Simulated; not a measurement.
BaSn5:

```
Ba Sn
1.0
     5.38735    0.00000    0.00000
    -2.69367    4.66558    0.00000
     0.00000    0.00000    7.31306
Ba Sn
1 5
Direct
  0.00000 0.00000 0.50000
  0.33333 0.66667 0.79599
  0.33333 0.66667 0.20401
  0.66667 0.33333 0.20401
  0.00000 0.00000 0.00000
  0.66667 0.33333 0.79599
```

The cell is a database's computed one.

```yaml
Program: an electronic-structure code
Task: relaxation of cell and atoms
Functional: r2SCAN
Potentials_or_basis: built-in PAW
Cutoff: "500 eV (not typed: the program's choice for these potentials)"
k_mesh: 6 × 6 × 4
Occupations: fermi-dirac, width 0.05 eV
Spin: no spin polarisation
```

At the start: volume 30.64 Å³/atom.

Task: How do energy, volume and symmetry change on relaxing?

Result: It ends after 5 steps and the volume is 30.47 Å³/atom (-0.5 %); space group P6/mmm (No. 191, to 0.05 Å).

Step by step:
```tsv
step	energy change (eV)	largest force (eV/Å)	volume (Å³)
1	0.0000	0.1988	183.81
2	-0.0170	0.2099	182.81
3	-0.0264	0.0272	182.89
4	-0.0266	0.0026	182.83
5	-0.0266	0.0026	182.83
```

Final structure:
```
Ba Sn
1.0
     5.42066    0.00000    0.00000
    -2.71033    4.69443    0.00000
     0.00000    0.00000    7.18477
Ba Sn
1 5
Direct
  0.00000 0.00000 0.50000
  0.33333 0.66667 0.79690
  0.33333 0.66667 0.20310
  0.66667 0.33333 0.20310
  0.00000 0.00000 0.00000
  0.66667 0.33333 0.79690
```

Caveat: the plane-wave basis is chosen anew once the cell has moved, so the energies of steps on either side of that aren't comparable; the PAW data sets come from PBE, with cores solved anew for the run's functional, which leaves a small shift of forces and pressure.

The r2SCAN cell relaxation behind this (6 atoms in its input) took 64 s (wall time) on 2 threads of Arm Neoverse V2, with a peak memory of 0.9 GiB. The command was `dft run input.yaml --threads 2 --pin off --max-ram 5632MiB --backend cpu --events-out ev --progress --plain --runs-dir out`. The host was shared, and the program was a development build.
